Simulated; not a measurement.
# In2Au (Fm-3m) in the unnamed code: further runs

One crystal, In2Au, is run at these levels: HSE06, revPBE, BLYP; tasks: band structure.

Program: the unnamed code. These are calculated values, not measurements. Logs are shortened: lines on timing, memory, paths and dates and some standing lists are left out, and cuts for length are marked.

**1. Starting point**

It takes space group Fm-3m (No. 225, cubic). Conventional cell: a = 6.502 Å, b = 6.502 Å, c = 6.502 Å, α = 90.00°, β = 90.00°, γ = 90.00°. Around Au (site symmetry m-3m) lie 8 In at 2.82 Å. In (site symmetry -43m) is surrounded by 4 Au at 2.82 Å.

**2. Band structure, HSE06**

Contents of input.yaml:

```yaml
crystal:
  lattice:
    - [0.0, 3.251, 3.251]
    - [3.251, 0.0, 3.251]
    - [3.251, 3.251, 0.0]
  atoms:
    - { symbol: Au, position: [0.0, 0.0, 0.0] }
    - { symbol: In, position: [0.75, 0.75, 0.75] }
    - { symbol: In, position: [0.25, 0.25, 0.25] }
hamiltonian:
  xc: hse06
  pseudopotentials: { kind: paw }
kpoints:
  mp_grid: { grid: [4, 4, 4] }
  band_path:
    path:
      - [[0.0, 0.0, 0.0], [0.5, 0.0, 0.5], [0.5, 0.25, 0.75], [0.375, 0.375, 0.75], [0.0, 0.0, 0.0], [0.5, 0.5, 0.5], [0.625, 0.25, 0.625], [0.5, 0.25, 0.75], [0.5, 0.5, 0.5], [0.375, 0.375, 0.75]]
      - [[0.625, 0.25, 0.625], [0.5, 0.0, 0.5]]
    npoints: 4
scf:
  occupations: { method: fermi_dirac, width: 0.05 }
  n_extra_bands: 7
output:
  forces: true
  stress: true
  eigenvalues: true
  fatbands: false
```

Potentials or basis: unnamed-code PAW.

Started as:

```
$ dft run input.yaml --threads 2 --pin off --max-ram 5632MiB --backend cpu --events-out ev --progress --plain --runs-dir out
```

Log:

```text
Warning: output.stress: scf.convergence.dr2_threshold = 1e-7 eV (the SCF's general default) is looser than the 3e-10 eV advised for a printed stress (1e-10 eV for each atom of the cell: 3). What an SCF threshold leaves in a stress goes as its square root, and in the free energy as the threshold itself, and one threshold admits the most on a small cell: of the crystals measured, under no hybrid functional and no lock of the moments, on runs that ended without the residual-converged pass, on stresses that held no estimate of that error, the worst erred by over 100 MPa in a component at 1e-7 eV an atom and by under 5 at 1e-10. Set scf.convergence.dr2_threshold to 3e-10 eV or tighter. The threshold is an SCF's pass mark: one that does not reach it within its budget of iterations ends unconverged, or closes short of it on a stop that the run arms, and scf.convergence.dr2_threshold's page says what that costs each kind of run
Warning: output.stress: scf.exx.energy_threshold = 1e-6 eV is looser than the 3e-8 eV advised for a stress under a hybrid functional (1e-8 eV for each atom of the cell: 3). Every SCF of the exchange loop can meet its threshold on dr2 while the loop round them stops early: no threshold on dr2 bounds what that leaves in the stress. Set scf.exx.energy_threshold to 3e-8 eV or tighter. The threshold is the loop's pass mark: a loop that does not reach it within its budget of cycles ends unconverged, and scf.exx.energy_threshold's page has the law
Warning: RAYON_NUM_THREADS=2 ignored (pool sized by the plan → 2); use --threads N
scf.n_extra_bands = 7 over 23 filled bands (N_el = 45.0): the run solves 30 bands
Engine: dft, x86_64-unknown-linux-gnu
Pseudopotentials: kind: paw
Pseudopotential: Au, paw, valence charge 19, recommended cutoff 420 eV (normal), Au.paw
Pseudopotential: In, paw, valence charge 13, recommended cutoff 420 eV (normal), In.paw
Functional definition: HSE06
  parameter a = 0.25
  parameter omega = 0.11/bohr
  exchange = pbe_x - a*pbe_x_sr(omega) + a*exact_x_sr(omega)
  correlation = pbe_c
Crystal: 3 atoms, lattice volume = 68.720 Å³
Basis set: ecut = 420 eV, 1363 PW (Γ), exchange–correlation on 64×64×64 points (8 copies of the dense FFT grid, shifted against one another)
Bands: 30, of which v1, the nominal top of the filled ones, is band 23 counted from 1 (22 counted from 0)
Symmetry: 48 space group operations
Space group: Fm-3m (ITA 225), of the structure as read, at distance tolerance 4.1e-5 Å
k-points: 8 of 64
Non-local potential: Au, projectors of the file, l = 0: 3, l = 1: 2, l = 2: 2, l = 3: 1
Non-local potential: In, projectors of the file, l = 0: 2, l = 1: 2, l = 2: 2, l = 3: 2
PAW form: soft (Blöchl's): semilocal exchange-correlation on the pseudo side does not see the compensation charge
PAW frozen core: Au, regenerated for the run's functional, and the local potential with it (the file was generated under x = pbe(κ = 0.804, μ = 0.2195149727645171), c = pbe(β = 0.06672455060314922))
PAW frozen core: In, regenerated for the run's functional, and the local potential with it (the file was generated under x = pbe(κ = 0.804, μ = 0.2195149727645171), c = pbe(β = 0.06672455060314922))
PAW one-centre angular grid: Au, 590 points (default); XC on 64 Gauss nodes
PAW one-centre angular grid: In, 590 points (default); XC on 64 Gauss nodes
Initial density: superposition of atomic densities (neutral atoms: chi_scale 0, normalization atom), corrected by the library's trained network
Initial wavefunctions: pseudopotential atomic-orbital guess
Functional: x = pbe(κ = 0.804, μ = 0.2195149727645171), c = pbe(β = 0.06672455060314922), warm-up for x = pbe(κ = 0.804, μ = 0.2195149727645171) + 0.25 (exact − pbe) at short range (hse, ω = 0.20786987370883472 Å⁻¹), c = pbe(β = 0.06672455060314922); HSE06 as pw.x's `hse` composes it (authors' and Libxc's form: `xc: wpbeh`)
SCF iter   1: F=—  HF=-24345.647383 eV  |F-HF|=—  |Δ(HF+E_count)|=         —  Δρ=3.07e-3  dr2=6.94e-3  ethr=1.77e-3  ⟨swp⟩=12.1  Hψ=1074  notcnv=1
preconditioner: auto → none  [insulator: Δε(μ)=0.402 eV  Ē_g=15.782 eV  σ=0.050 eV  W_gap=0.75  n_scr=14 (ndim 8)  ℏωp=27.2 eV  f_vac=0.044  D(μ)=1.01/eV (n_scr^D=0)]
SCF iter   2: F=—  HF=-24345.647189 eV  |F-HF|=—  |Δ(HF+E_count)|=   1.94e-4  Δρ=2.13e-3  dr2=4.29e-3  ethr=1.54e-5  ⟨swp⟩=4.1  Hψ=717  notcnv=0  defer=3
iter 3 solved again at ethr=1.83e-7 eV; its pass at ethr=9.54e-6 eV (dr2=8.25e-5 eV) is discarded
SCF iter   3: F=—  HF=-24345.646195 eV  |F-HF|=—  |Δ(HF+E_count)|=   9.93e-4  Δρ=6.86e-4  dr2=8.22e-5  ethr=1.83e-7  ⟨swp⟩=3.5  Hψ=980  notcnv=0
SCF iter   4: F=—  HF=-24345.646251 eV  |F-HF|=—  |Δ(HF+E_count)|=   5.58e-5  Δρ=2.00e-4  dr2=6.94e-6  ethr=1.83e-7  ⟨swp⟩=2.8  Hψ=431  notcnv=0
SCF iter   5: F=—  HF=-24345.646260 eV  |F-HF|=—  |Δ(HF+E_count)|=   9.21e-6  Δρ=1.74e-5  dr2=8.76e-8  ethr=1.54e-8  ⟨swp⟩=4.0  Hψ=559  notcnv=0
SCF iter   6: F=—  HF=-24345.646260 eV  |F-HF|=—  |Δ(HF+E_count)|=   1.83e-7  Δρ=4.35e-6  dr2=6.06e-9  ethr=1.95e-10  ⟨swp⟩=4.1  Hψ=691  notcnv=0
SCF iter   7: F=-24345.646260 eV  HF=-24345.646260 eV  |F-HF|=1.09e-11  |Δ(HF+E_count)|=   9.26e-9  Δρ=6.51e-7  dr2=2.30e-10  ethr=1.35e-11  ⟨swp⟩=3.4  Hψ=492  notcnv=0
SCF 1 converged in 7 iterations: F = -24345.646260 eV  dr2 = 2.30e-10
Initial density: handed on by an earlier stage of this run
Initial wavefunctions: those handed on with the density
Functional: x = pbe(κ = 0.804, μ = 0.2195149727645171) + 0.25 (exact − pbe) at short range (hse, ω = 0.20786987370883472 Å⁻¹), c = pbe(β = 0.06672455060314922); HSE06 as pw.x's `hse` composes it (authors' and Libxc's form: `xc: wpbeh`)
Exchange kernel: α = 0.2500, screened, ω = 0.2079 Å⁻¹, Wigner–Seitz truncation, v(0) = 1040.3647 eV·Å³, q-mesh 4×4×4, nearest image of the exchange supercell L = 18.39 Å, pair-density grid 18×18×18, without the augmentation charges, whose exchange is taken in its separable form by FFT convolution over the k-point mesh (sized by the pseudopotential files, 27×27×27 at the most), smooth part of the exact exchange by density-matrix convolution
Frozen-core exchange: fock
iter 1 solved again at ethr=1.55e-4 eV; its pass at ethr=1.00e-1 eV (dr2=6.98e-2 eV) is discarded
SCF iter   1: F=—  HF=-24356.500877 eV  |F-HF|=—  |Δ(HF+E_count)|=         —  Δρ=9.02e-3  dr2=7.72e-2  ethr=1.55e-4  ⟨swp⟩=4.4  Hψ=1142  notcnv=0
preconditioner: auto → none  [insulator: Δε(μ)=0.666 eV  Ē_g=17.888 eV  σ=0.050 eV  W_gap=0.67  n_scr=14 (ndim 8)  ℏωp=27.2 eV  f_vac=0.046  D(μ)=0.84/eV (n_scr^D=0)]
SCF iter   2: F=—  HF=-24356.485685 eV  |F-HF|=—  |Δ(HF+E_count)|=   1.52e-2  Δρ=5.42e-3  dr2=3.03e-2  ethr=1.55e-4  ⟨swp⟩=3.2  Hψ=598  notcnv=0
SCF iter   3: F=—  HF=-24356.479642 eV  |F-HF|=—  |Δ(HF+E_count)|=   6.04e-3  Δρ=1.53e-3  dr2=1.65e-3  ethr=5.16e-5  ⟨swp⟩=3.0  Hψ=531  notcnv=0
SCF iter   4: F=—  HF=-24356.487677 eV  |F-HF|=—  |Δ(HF+E_count)|=   8.03e-3  Δρ=1.05e-3  dr2=5.01e-4  ethr=1.66e-6  ⟨swp⟩=4.0  Hψ=665  notcnv=0
SCF iter   5: F=—  HF=-24356.487570 eV  |F-HF|=—  |Δ(HF+E_count)|=   1.07e-4  Δρ=1.16e-4  dr2=1.45e-5  ethr=1.04e-6  ⟨swp⟩=3.0  Hψ=451  notcnv=0
SCF iter   6: F=-24356.487647 eV  HF=-24356.487648 eV  |F-HF|=5.26e-7  |Δ(HF+E_count)|=   7.80e-5  Δρ=6.95e-5  dr2=1.95e-6  ethr=1.25e-8  ⟨swp⟩=4.4  Hψ=754  notcnv=0
SCF 2 stopped early in 6 iterations: F = -24356.487647 eV  dr2 = 1.95e-6
hybrid outer 1: dexx = +8.689e-3 eV, tail = 3.27e-5 eV
Exchange kernel: α = 0.2500, screened, ω = 0.2079 Å⁻¹, Wigner–Seitz truncation, v(0) = 1040.3647 eV·Å³, q-mesh 4×4×4, nearest image of the exchange supercell L = 18.39 Å, pair-density grid 18×18×18, without the augmentation charges, whose exchange is taken in its separable form by FFT convolution over the k-point mesh (sized by the pseudopotential files, 27×27×27 at the most), smooth part of the exact exchange by density-matrix convolution
Frozen-core exchange: fock
SCF iter   1: F=—  HF=-24356.487485 eV  |F-HF|=—  |Δ(HF+E_count)|=         —  Δρ=8.54e-5  dr2=5.06e-6  ethr=3.64e-7  ⟨swp⟩=4.9  Hψ=600  notcnv=0
preconditioner: auto → none  [insulator: Δε(μ)=0.594 eV  Ē_g=17.819 eV  σ=0.050 eV  W_gap=0.67  n_scr=14 (ndim 8)  ℏωp=27.2 eV  f_vac=0.043  D(μ)=0.84/eV (n_scr^D=0)]
SCF iter   2: F=—  HF=-24356.487484 eV  |F-HF|=—  |Δ(HF+E_count)|=   8.36e-7  Δρ=1.73e-5  dr2=1.09e-7  ethr=1.06e-8  ⟨swp⟩=3.4  Hψ=533  notcnv=0
SCF iter   3: F=—  HF=-24356.487484 eV  |F-HF|=—  |Δ(HF+E_count)|=   3.53e-7  Δρ=1.33e-5  dr2=6.70e-8  ethr=1.58e-10  ⟨swp⟩=4.2  Hψ=733  notcnv=0  defer=1
SCF iter   4: F=-24356.487484 eV  HF=-24356.487484 eV  |F-HF|=4.95e-10  |Δ(HF+E_count)|=   3.19e-8  Δρ=1.10e-6  dr2=1.38e-9  ethr=1.43e-10  ⟨swp⟩=3.1  Hψ=504  notcnv=0  defer=1
SCF 3 converged in 4 iterations: F = -24356.487484 eV  dr2 = 1.38e-9
  Residual-converged pass: ⟨swp⟩=3.0  Hψ=485  notcnv=0  max |occ|·‖R‖ = 2.3e-6 eV (tolerance 2.4e-6 eV)  dr2=1.44e-9  dr2_onsite=2.64e-10  max |Δocc| = 3.9e-13
hybrid outer 2: dexx = +4.059e-7 eV, tail = 1.26e-8 eV, Δε = 3.21e-3 eV (about 7.45e-5 eV left of the loop's levels)
NSCF: frozen V_eff on 42 k-points
hybrid SCF converged: 2 outer / 10 inner (+7 warm-up), last move |dexx| = 4.06e-7 eV, tail = 1.26e-8 eV
Stability not checked: this state was not tested for a lower state beside it, because the functional holds exact exchange (a hybrid, or Hartree-Fock), whose exchange loop this test does not read (fock_operator; see scf.lower_state_search)
Free energy (F): -24356.487484 eV
Frozen-core exchange: fock
Harris-Foulkes:  -24356.487484 eV  (|F-HF|=4.95e-10)
Internal energy: -24356.481396 eV  (E = F + TS)
E sigma→0 (E₀):  -24356.484440 eV
Entropy (-TS):   -0.006089 eV (-2.030 meV/atom)
Fermi energy:    12.988830 eV
--- Per-component energies (eV) ---
  E_band       = -439.902116
  E_kinetic    = 1092.666679
  E_local      = -4669.868842  (includes V_loc(G=0)·N_el)
  E_nonlocal   = 806.810072
  E_hartree    = 1936.660149
  E_xc         = -525.202166
  E_vxc        = -378.494662  (∫ρ·V_xc dr)
  E_exx        = -135.466383  (= α·E_x^exact, valence–valence)
  E_paw        = -18027.218612  (= ΣΔE_a)
  E_vpaw       = -893.404091  (= ΣTr[D̂ρ^β])
  E_aug_tail   = 0.001479  (compensation charges beyond the density's cutoff)
  E_ewald      = -4833.981188
  E_core_change = -0.882585  (= ΣΔE_core)
  E_smearing   = -0.006089  (= −TS)
  E_closure    = 0.000002  (closes the sum)
  Σ components = -24356.487484   (vs F -24356.487484, Δ=0.00e0)
--- Forces (eV/Å), atoms counted from 1 ---
  atom   1  Au    -0.00000000    -0.00000000    -0.00000000
  atom   2  In     0.00000000    -0.00000000     0.00000000
  atom   3  In     0.00000000    -0.00000000     0.00000000
  max |Σ_I F_I| component: 4.16e-17 eV/Å
--- Stress (GPa, compression-positive) ---
        3.138380       0.000000       0.000000
        0.000000       3.138380       0.000000
        0.000000       0.000000       3.138380
  P = ⅓ Tr σ = 3.1384 GPa (31.384 kbar)
--- Band table (eV; the first three rows and the last of 8) ---
  k-point 0: bands = ["-98.2496", "-48.4074", "-48.4074", "-48.4074", "-4.1389", "-4.1389", "-3.9795", "-3.9795", "-3.9795", "-3.6958", "-3.6958", "-3.6958", "-3.4907", "-3.4907", "1.6507", "6.1307", "6.1307", "6.1307", "6.9508", "6.9508", "13.7082", "16.2867", "16.2867", "16.2867", "16.9505", "16.9505", "16.9505", "17.8706", "19.0149", "19.0149"]
  k-point 1: bands = ["-98.2496", "-48.4070", "-48.4070", "-48.4062", "-4.0467", "-4.0467", "-3.9672", "-3.9363", "-3.9363", "-3.7341", "-3.7341", "-3.7217", "-3.5911", "-3.5911", "2.4672", "5.7770", "6.2989", "6.2989", "6.9043", "6.9043", "10.6017", "14.6221", "14.6221", "14.7600", "17.1112", "17.3978", "17.3978", "19.0478", "20.1165", "20.1165"]
  k-point 2: bands = ["-98.2496", "-48.4067", "-48.4067", "-48.4052", "-3.8949", "-3.8440", "-3.8440", "-3.8372", "-3.8372", "-3.8297", "-3.8297", "-3.8116", "-3.7999", "-3.7999", "3.8749", "5.6739", "6.3898", "6.3898", "6.9624", "6.9624", "7.2864", "13.7852", "13.7852", "15.1727", "16.1717", "16.8787", "16.8787", "22.6305", "22.6305", "23.0800"]
  k-point 7: bands = ["-98.2496", "-48.4059", "-48.4055", "-48.4055", "-3.9892", "-3.9892", "-3.9708", "-3.9115", "-3.8207", "-3.8207", "-3.7778", "-3.7220", "-3.6627", "-3.6627", "5.4547", "5.4547", "6.3871", "6.4652", "6.8511", "7.4679", "8.2739", "8.2739", "10.3629", "17.0218", "17.0218", "18.5630", "19.1215", "22.5407", "24.2975", "25.0297"]
```

Wall time 2.2 min (2 threads of Intel Xeon Platinum 8375C at 2.90GHz (Ice Lake), shared host); peak memory 1 GiB.

Results:

```yaml
Free_energy: -24356.4875 eV
Pressure: 3.1 GPa
Band_gap_on_the_k_mesh: none (metal or under the smearing width)
```

Levels at the corners of the path, in eV from the Fermi level:
```
point  band 21  band 22  band 23  band 24  band 25  band 26
    Γ     0.72     3.30     3.30     3.30     3.96     3.96
    X    -5.17    -2.32    -2.32    -0.29     2.65     9.83
    W    -4.71    -4.71    -2.63     4.03     4.03     5.57
    K    -5.27    -4.05    -1.48     1.20     4.81     7.29
    Γ     0.72     3.30     3.30     3.30     3.96     3.96
    L    -5.70     0.80     0.80     2.18     3.18     3.89
    U    -5.27    -4.05    -1.48     1.20     4.81     7.29
    W    -4.71    -4.71    -2.63     4.03     4.03     5.57
    L    -5.70     0.80     0.80     2.18     3.18     3.89
    K    -5.27    -4.05    -1.48     1.20     4.81     7.29
    U    -5.27    -4.05    -1.48     1.20     4.81     7.29
    X    -5.17    -2.32    -2.32    -0.29     2.65     9.83
```

Caveat: the k mesh is coarse (spacing up to 0.42 Å⁻¹), so the values aren't converged, least of all with exact exchange; spin-orbit coupling is left out, which moves the levels of the heavy elements; the PAW data sets come from PBE, with cores solved anew for the run's functional, which leaves a small shift of forces and pressure; the thresholds are loose for stress.

(Part 1 of 2 ends here.)
